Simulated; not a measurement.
# BaF2 (fluorite type): independent-particle optics

How does BaF2 (fluorite type) absorb light if electrons and holes don't interact? The runs, in order: HSE06 for the gap; optics with PBE on 6×6×6; optics with r2SCAN on 6×6×6; optics with PBE and scissors to the HSE06 gap on 6×6×6; optics with PBE with spin-orbit coupling on 4×4×4.

Program: an electronic-structure code. Level of theory: plane waves, PAW; no local fields, no excitons. These are calculated values, not measurements.

**Experimental background.**

EXAFS at the Ba L₃ edge on powdered undoped crystal at 300 K gives Ba–F 2.685 Å, Ba–Ba 4.384 Å and third-shell Ba–F 5.141 Å, each ± 0.014 Å and identical to the crystallographic distance tabulated beside it [1]. Thermal expansion and zero-point motion lengthen these distances by roughly 0.4% over a static lattice, or about 0.01 Å in the first shell and 0.02 Å in the third.

In the crossluminescence excitation spectrum of a cleaved single crystal at 300 K, transitions from the Ba 5p core band to the conduction band set in at 18.1 eV [1]. This is not the fundamental gap, which opens from the F 2p states. Spin-orbit splitting raises the upper 5p level, lowering the onset by roughly 0.7 eV relative to a calculation without it; electron–hole attraction lowers it further.

Far-infrared spectra of films on a (111) BaF₂ substrate show the substrate phonon at 186 cm⁻¹ [2], where the transverse optical mode is usually found.

Ellipsometry of an evaporated film about 660 Å thick on chromium gives a best-fit index of 1.456 ± 0.002 at the mercury green line [3], lower than the index of the bulk crystal by roughly 0.02.

Sources

[1] "Effect of local environment on crossluminescence kinetics in SrF2:Ba and CaF2:Ba solid solutions" (2015, arXiv:1506.02325)
[2] "Interband absorption edge in topological insulators Bi$_2$(Te$_{1-x}$Se$_x$)$_3$" (2017, arXiv:1711.08177)
[3] "Treasure of the Past VII: Measurement of the Thickness and Refractive Index of Very Thin Films and the Optical Properties of Surfaces by Ellipsometry" (2001, doi:10.6028/jres.106.025)

The runs below aren't set against these values.

## (1) The system as given

It takes space group Fm-3m (No. 225, cubic). Conventional cell: a = 6.194 Å, b = 6.194 Å, c = 6.194 Å, α = 90.00°, β = 90.00°, γ = 90.00°. Ba (site symmetry m-3m) is surrounded by 8 F at 2.68 Å. F (site symmetry -43m) is surrounded by 4 Ba at 2.68 Å.

As a file:

```
CELL_PARAMETERS angstrom
0.00000 3.09716 3.09716
3.09716 0.00000 3.09716
3.09716 3.09716 0.00000
ATOMIC_POSITIONS crystal
Ba 0.00000 0.00000 0.00000
F 0.25000 0.25000 0.25000
F 0.75000 0.75000 0.75000
```

The cell was relaxed beforehand with r2SCAN; those runs aren't shown. Spin-orbit coupling, which matters for Ba, is in the runs so named alone.

## (2) HSE06 levels at special points

File input.yaml:

```yaml
crystal:
  lattice:
    - [0.0, 3.0971637718, 3.0971637718]
    - [3.0971637718, 0.0, 3.0971637718]
    - [3.0971637718, 3.0971637718, 0.0]
  atoms:
    - { symbol: Ba, position: [0.0, 0.0, 0.0] }
    - { symbol: F, position: [0.25, 0.25, 0.25] }
    - { symbol: F, position: [0.75, 0.75, 0.75] }
kpoints:
  mp_grid: { grid: [4, 4, 4] }
  band_path:
    path:
      - [0.0, 0.0, 0.0]
      - [0.5, 0.0, 0.5]
      - [0.625, 0.25, 0.625]
      - [0.375, 0.375, 0.75]
      - [0.5, 0.5, 0.5]
      - [0.5, 0.25, 0.75]
      - [0.0, 0.229167, -0.229167]
    npoints: 1
hamiltonian:
  xc: hse06
scf:
  occupations: { method: fixed }
  n_extra_bands: 4
output:
  forces: true
  stress: true
  eigenvalues: true
  write_density: true
  write_potential: true
  elf: true
  volumetric_format: npy
```

The run is started by

```sh
$ dft run input.yaml --threads 4 --pin off --max-ram 3686MiB --backend cpu --events-out ev --progress --plain --runs-dir out
```

Output, shortened:

```text
Warning: output.stress: scf.convergence.dr2_threshold = 1e-7 eV (the SCF's general default) is looser than the 3e-10 eV advised for a printed stress (1e-10 eV for each atom of the cell: 3). What an SCF threshold leaves in a stress goes as its square root, and in the free energy as the [...]
Warning: output.stress: scf.exx.energy_threshold = 1e-6 eV is looser than the 3e-8 eV advised for a stress under a hybrid functional (1e-8 eV for each atom of the cell: 3). Every SCF of the exchange loop can meet its threshold on dr2 while the loop round them stops early: no threshold on [...]
Warning: RAYON_NUM_THREADS=4 ignored (pool sized by the plan → 4); use --threads N
scf.n_extra_bands = 4 over 12 filled bands (N_el = 24.0): the run solves 16 bands
[...]
Pseudopotentials: kind: paw
Pseudopotential: Ba, paw, valence charge 10, recommended cutoff 420 eV (normal), Ba.paw
Pseudopotential: F, paw, valence charge 7, recommended cutoff 420 eV (normal), F.paw
Functional definition: HSE06
[...]
NSCF: frozen V_eff on 7 k-points
hybrid SCF converged: 2 outer / 13 inner (+2 warm-up), last move |dexx| = 1.64e-7 eV, tail = 5.53e-9 eV
Stability not checked: this state was not tested for a lower state beside it, because the functional holds exact exchange (a hybrid, or Hartree-Fock), whose exchange loop this test does not read (fock_operator; see scf.lower_state_search)
Free energy (F): -7576.956362 eV
Frozen-core exchange: fock
[...]
E sigma→0 (E₀):  -7576.956362 eV
Fermi energy:    1.612810 eV
[...]
--- Forces (eV/Å), atoms counted from 1 ---
  atom   1  Ba    -0.00000000     0.00000000    -0.00000000
  atom   2  F      0.00000000    -0.00000000     0.00000000
  atom   3  F     -0.00000000    -0.00000000     0.00000000
[...]
--- Stress (GPa, compression-positive) ---
        0.371576       0.000000      -0.000000
       -0.000000       0.371576       0.000000
       -0.000000      -0.000000       0.371576
  P = ⅓ Tr σ = 0.3716 GPa (3.716 kbar)
--- Band table (eV; the first three rows and the last of 8) ---
  k-point 0: bands = ["-22.3491", "-18.9291", "-18.7479", "-6.0340", "-6.0340", "-6.0340", "0.0515", "0.0515", "0.0515", "1.5033", "1.5033", "1.5033", "10.3797", "12.9941", "12.9941", "15.3517"]
[...]
```

Run time: 25 s. Hardware: 4 threads of Arm Neoverse N1, shared host; peak memory 0.75 GiB.

HSE06 puts the least direct gap over the mesh and the named points at 8.876 eV, and the least gap at 8.765 eV.

## (3) Optics, PBE

File input.yaml:

```yaml
crystal:
  lattice:
    - [0.0, 3.0971637718, 3.0971637718]
    - [3.0971637718, 0.0, 3.0971637718]
    - [3.0971637718, 3.0971637718, 0.0]
  atoms:
    - { symbol: Ba, position: [0.0, 0.0, 0.0] }
    - { symbol: F, position: [0.25, 0.25, 0.25] }
    - { symbol: F, position: [0.75, 0.75, 0.75] }
kpoints:
  mp_grid: { grid: [6, 6, 6] }
hamiltonian:
  xc: pbe
scf:
  occupations: { method: fixed }
output:
  optics:
    e_range: [0, 24]
    de: 0.05
    sigma: 0.1
    bands: { spectra_wanted_up_to: 24 }
```

The run is started by

```sh
$ dft run input.yaml --threads 4 --pin off --max-ram 3686MiB --backend cpu --events-out ev --progress --plain --runs-dir out
```

Output:

```text
Warning: RAYON_NUM_THREADS=4 ignored (pool sized by the plan → 4); use --threads N
Engine: dft, aarch64-unknown-linux-gnu
[... 3 set-up lines as earlier in the session ...]
Functional definition: PBE
  parameter kappa = 0.804
  parameter beta = 0.06672455060314922
  exchange = pbe_x(kappa = kappa, mu = beta*pi^2/3)
  correlation = pbe_c(beta = beta)
Crystal: 3 atoms, lattice volume = 59.419 Å³
Basis set: ecut = 420 eV, 1211 PW (Γ)
Bands: 16, of which v1, the nominal top of the filled ones, is band 12 counted from 1 (11 counted from 0)
Symmetry: 48 space group operations
Space group: Fm-3m (ITA 225), of the structure as read, at distance tolerance 3.9e-5 Å
k-points: 16 of 216
Non-local potential: Ba, projectors of the file, l = 0: 3, l = 1: 2, l = 2: 2, l = 3: 2
Non-local potential: F, projectors of the file, l = 0: 2, l = 1: 2, l = 2: 1
PAW form: soft (Blöchl's): semilocal exchange-correlation on the pseudo side does not see the compensation charge
PAW one-centre angular grid: Ba, 194 points (default); XC on 64 Gauss nodes
PAW one-centre angular grid: F, 110 points (default); XC on 64 Gauss nodes
Initial density: superposition of atomic densities (neutral atoms: chi_scale 0, normalization atom), corrected by the library's trained network
Initial wavefunctions: pseudopotential atomic-orbital guess
Functional: x = pbe(κ = 0.804, μ = 0.2195149727645171), c = pbe(β = 0.06672455060314922)
SCF iter   1: F=—  HF=-7572.402111 eV  |F-HF|=—  |Δ(HF+E_count)|=         —  Δρ=6.26e-4  dr2=1.92e-4  ethr=1.77e-3  ⟨swp⟩=4.9  Hψ=1336  notcnv=0  defer=24
preconditioner: auto → none  [insulator: Δε(μ)=6.856 eV  Ē_g=16.752 eV  n_scr=14 (ndim 8)  ℏωp=23.6 eV  f_vac=0.138  ε∞_Penn≈3.0]
SCF iter   2: F=—  HF=-7572.402664 eV  |F-HF|=—  |Δ(HF+E_count)|=   5.53e-4  Δρ=9.26e-4  dr2=3.48e-4  ethr=8.01e-7  ⟨swp⟩=2.2  Hψ=619  notcnv=0  defer=28
SCF iter   3: F=—  HF=-7572.402623 eV  |F-HF|=—  |Δ(HF+E_count)|=   4.05e-5  Δρ=2.52e-4  dr2=2.64e-5  ethr=8.01e-7  ⟨swp⟩=2.0  Hψ=366  notcnv=0  defer=25
SCF iter   4: F=—  HF=-7572.402699 eV  |F-HF|=—  |Δ(HF+E_count)|=   7.54e-5  Δρ=1.50e-4  dr2=1.18e-5  ethr=1.10e-7  ⟨swp⟩=2.4  Hψ=462  notcnv=0  defer=27
SCF iter   5: F=—  HF=-7572.402698 eV  |F-HF|=—  |Δ(HF+E_count)|=   1.10e-6  Δρ=6.41e-5  dr2=2.00e-6  ethr=4.91e-8  ⟨swp⟩=2.6  Hψ=346  notcnv=0  defer=14
SCF iter   6: F=—  HF=-7572.402696 eV  |F-HF|=—  |Δ(HF+E_count)|=   1.96e-6  Δρ=2.57e-5  dr2=3.46e-7  ethr=8.33e-9  ⟨swp⟩=2.4  Hψ=333  notcnv=0  defer=10
SCF iter   7: F=—  HF=-7572.402696 eV  |F-HF|=—  |Δ(HF+E_count)|=   8.66e-8  Δρ=6.91e-6  dr2=2.59e-8  ethr=1.44e-9  ⟨swp⟩=2.0  Hψ=352  notcnv=0  defer=10
SCF iter   8: F=—  HF=-7572.402696 eV  |F-HF|=—  |Δ(HF+E_count)|=   7.23e-9  Δρ=1.37e-6  dr2=1.02e-9  ethr=1.08e-10  ⟨swp⟩=2.0  Hψ=351  notcnv=0  defer=10
SCF iter   9: F=—  HF=-7572.402696 eV  |F-HF|=—  |Δ(HF+E_count)|=  3.09e-10  Δρ=2.14e-7  dr2=2.32e-11  ethr=4.23e-12  ⟨swp⟩=2.0  Hψ=357  notcnv=0  defer=10
SCF iter  10: F=-7572.402696 eV  HF=-7572.402696 eV  |F-HF|=9.09e-13  |Δ(HF+E_count)|=  5.46e-12  Δρ=6.26e-9  dr2=1.33e-14  ethr=1.00e-12  ⟨swp⟩=6.4  Hψ=1335  notcnv=0
SCF 1 converged in 10 iterations: F = -7572.402696 eV  dr2 = 1.33e-14
NSCF: frozen V_eff on 16 k-points
Optics k sum: 0 of 16 k-points
[...]
NSCF: frozen V_eff on 1 k-points
NSCF: frozen V_eff on 1 k-points
output.optics: what the bands over the 46 summed would add to eps1, eps2 and the energy-loss function is held between a lower and an upper bound (8 Lanczos steps). eps1, eps2 and their loss function (loss_summed_bands) are given on every row as the summed bands alone make them. Along an axis, on a row where the two bounds hold the loss function to about 1 % of the greater of itself and 0.5 % of |1/eps|, its cell (loss_completed) is given, with the completed eps1 and eps2 that it is formed of (a cell that is left empty reads nan in the table and null in the record). The two bounds hold it so along every axis on all 481 rows up to 24.000 eV. The run works to bound the rows up to 24.000 eV and no higher ones: a peak of the loss function over that energy may be left empty with no warning. To have the run work for it, set output.optics.bands.spectra_wanted_up_to to a higher energy. perfect_screening_sum, loss_f_sum_n_eff and, beside carriers, perfect_screening_limit are those of loss_summed_bands: over the bounded function the two sums would run over rows that are not all bounded, and lack what the bands left out lay past the top of the energy grid. Bounded is said of the bands left out alone, which are those that the basis at basis.ecutwfc holds: it says nothing of that cutoff, of the k-point mesh, of what the sum inside its cells errs by (eps2_relative_error), of the factors of all_electron_strengths, nor of how far the SCF is converged. The bands left out are taken at the k-points, and what their mean over the points' cells stands off that by is in neither bound: the run's estimate of it, which the test of a row counts in, is 0.07 % of |eps| at the most among the values given; where the mean stood off by over 0.5 % the points' spread read 0.1 to 3 times that
SCF converged after 10 iterations
Free energy (F): -7572.402696 eV
Harris-Foulkes:  -7572.402696 eV  (|F-HF|=9.09e-13)
Internal energy: -7572.402696 eV  (E = F + TS)
E sigma→0 (E₀):  -7572.402696 eV
Fermi energy:    3.134166 eV
--- Per-component energies (eV) ---
  E_band       = -100.956503
  E_kinetic    = 583.914957
  E_local      = -1548.104077  (includes V_loc(G=0)·N_el)
  E_nonlocal   = 203.540964
  E_hartree    = 585.289279
  E_xc         = -330.155190
  E_vxc        = -343.277974  (∫ρ·V_xc dr)
  E_paw        = -5626.610815  (= ΣΔE_a)
  E_vpaw       = -167.613065  (= ΣTr[D̂ρ^β])
  E_aug_tail   = 0.004139  (compensation charges beyond the density's cutoff)
  E_ewald      = -1440.281951
  E_smearing   = -0.000000  (= −TS)
  E_closure    = 0.000000  (closes the sum)
  Σ components = -7572.402696   (vs F -7572.402696, Δ=0.00e0)
--- Band table (eV; the first three rows and the last of 16) ---
  k-point 0: bands = ["-19.8152", "-15.7811", "-15.7101", "-4.6467", "-4.6467", "-4.6467", "1.6705", "1.6705", "1.6705", "3.0573", "3.0573", "3.0573", "9.9976", "12.4362", "12.4362", "14.6358"]
  k-point 1: bands = ["-19.7628", "-15.8097", "-15.7726", "-4.6959", "-4.6891", "-4.6891", "1.7817", "1.7817", "1.9467", "2.8846", "3.0254", "3.0254", "10.5924", "12.4094", "12.4094", "14.2939"]
  k-point 2: bands = ["-19.6516", "-15.9416", "-15.8299", "-4.7801", "-4.7704", "-4.7704", "1.9860", "1.9860", "2.4950", "2.6207", "2.9835", "2.9835", "11.6697", "12.4047", "12.4047", "13.5370"]
  k-point 15: bands = ["-19.5131", "-16.0475", "-15.9508", "-5.0604", "-4.9066", "-4.6254", "1.8475", "2.6451", "2.8013", "2.8164", "2.8345", "2.9560", "10.6611", "12.6398", "13.2268", "13.7767"]
```

It took 7.7 s on 4 threads of Arm Neoverse N1, shared host; peak memory 0.64 GiB.

From the head of optics.tsv:

```
# eps_inf(xx yy zz) = 2.519080 2.519080 2.519080
# eps_inf_bands = all
# eps_inf_summed_bands(xx yy zz) = 2.468014 2.468014 2.468014
# eps_inf_completed(xx yy zz) = 2.519080 2.519080 2.519080
# eps2_relative_error = 0.0017
# eps_inf_relative_error = 0.0039
# f_sum_n_eff(xx yy zz) = 15.633296 15.633296 15.633296 of n_electrons = 24.000000
# n_bands = 46
# n_bands_set_by = photon_energy
# valid_up_to_ev = 33.212396
# least_direct_gap_ev = 6.940274e0 at k(fractional) = 0.000000 0.000000 0.000000, k_point = 0, channel = 0, bands = 11 12 (counted from 0)
```

The dielectric function from optics.tsv (isotropic), one row in 12 (narrow peaks fall between the rows):

```
E (eV)  ε₂ xx  ε₁ xx
  6.75   0.00   3.36
  7.35   0.33   3.72
  7.95   0.83   4.00
  8.55   1.02   3.94
  9.15   1.25   4.35
  9.75   4.82   4.27
 10.35   3.91   2.04
 10.95   2.25   0.64
 11.55   1.14   2.28
 12.15   1.85   0.53
 12.75   2.55   1.02
 13.35   1.37   0.59
 13.95   0.57   1.01
 14.55   0.52   1.63
 15.15   0.92   2.61
 15.75   2.26   2.01
 16.35   0.99   1.40
 16.95   2.03   4.00
 17.55   4.81   1.79
 18.15   3.12   0.70
 18.75   1.19  -0.40
 19.35   2.52   3.25
 19.95   1.99  -1.62
 20.55   1.48  -0.30
 21.15   1.21  -0.59
 21.75   0.84  -0.16
 22.35   0.95  -0.13
 22.95   0.85  -0.06
 23.55   0.75  -0.11
```

Tallest peaks of ε₂: 5.2 at 9.85 eV, 5.0 at 17.65 eV, 5.9 at 19.60 eV.

(Continued in part 2 of 3.)
